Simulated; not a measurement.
## SCF questions for MnS

System: MnS, a measured crystal structure (space group F-43m); the cell holds 2 atoms. Source: COD entry 9008854; it may be a high-temperature, high-pressure or metastable form.

```yaml
crystal:
  lattice:
    - [0.00000, 2.80000, 2.80000]
    - [2.80000, 0.00000, 2.80000]
    - [2.80000, 2.80000, 0.00000]
  atoms:
    - { symbol: Mn, position: [0.00000, 0.00000, 0.00000] }
    - { symbol: S, position: [0.75000, 0.75000, 0.75000] }
```

Numbers behind element symbols give the atom's place in this list.

All numbers below come from DFT, PBE, PAW, plane waves, scalar-relativistic.

- Plane-wave cutoff: 420 eV
- k-point mesh: 7×7×7 (Γ-centred)
- Occupations: Fermi–Dirac smearing, 0.05 eV
- Spin: collinear, starting moments Mn1 4.50 μB

The total moment includes the space between the atomic spheres.

The starting density is a sum of atomic densities. β is the mixing step of the charge; the magnetisation has a step of its own, which the program sets unless it is named.

With one magnetic atom in the cell its copies can only be parallel; orders in a larger cell may lie lower. Only one magnetic start was run, with no search, so the state need not be the lowest.

Default run: converged in 10 iterations, spin-polarised, site moments Mn1 4.14 μB, total 4.89 μB per cell, no gap on the k-mesh. The search for lower states is off, and runs that name a mixer don't switch to direct minimisation.

(1) Change to Fermi–Dirac width 0.01 eV, no switch to direct minimisation (limit 100 iterations). Does it converge, and to what?

(2) What happens with linear mixing, β 1.0, Kerker (limit 100 iterations)?

(3) Outcome with MSR1 mixing, preconditioner none (limit 100 iterations)?

(4) Rank these settings by the iterations they needed, fewest first.
A. Broyden, β 0.4, magnetisation mixing 0.4
B. default SCF settings
C. Broyden, β 0.3, history 2, no preconditioner
D. direct minimisation

## Answers

(1) Converged in 9 iterations: free energy shifted by +2.4 meV/atom, zero-width estimate shifted by +0.4 meV/atom.

(2) Not converged after 100 iterations. The run falls into a cycle of 2 steps and the residual stays around 1e+03 eV: the energy estimate swings by 33 eV, as each step overshoots and the next one undoes it.

(3) Converged in 9 iterations: the same free energy.

(4) D (9), B (10), A (12), C (13).

Time and hardware: 7 timed runs behind this (inputs of 2 atoms; 1 unconverged or failed) lasted 1.8 to 39 s of wall time each (median 2.1 s), on 2 threads of Arm Neoverse V1. Launch command: `dft run input.yaml --threads 2 --pin off --max-ram 5120MiB --backend cpu --events-out ev --progress --plain --runs-dir out`. The hosts were shared, so the times are rough. The program was a development build.
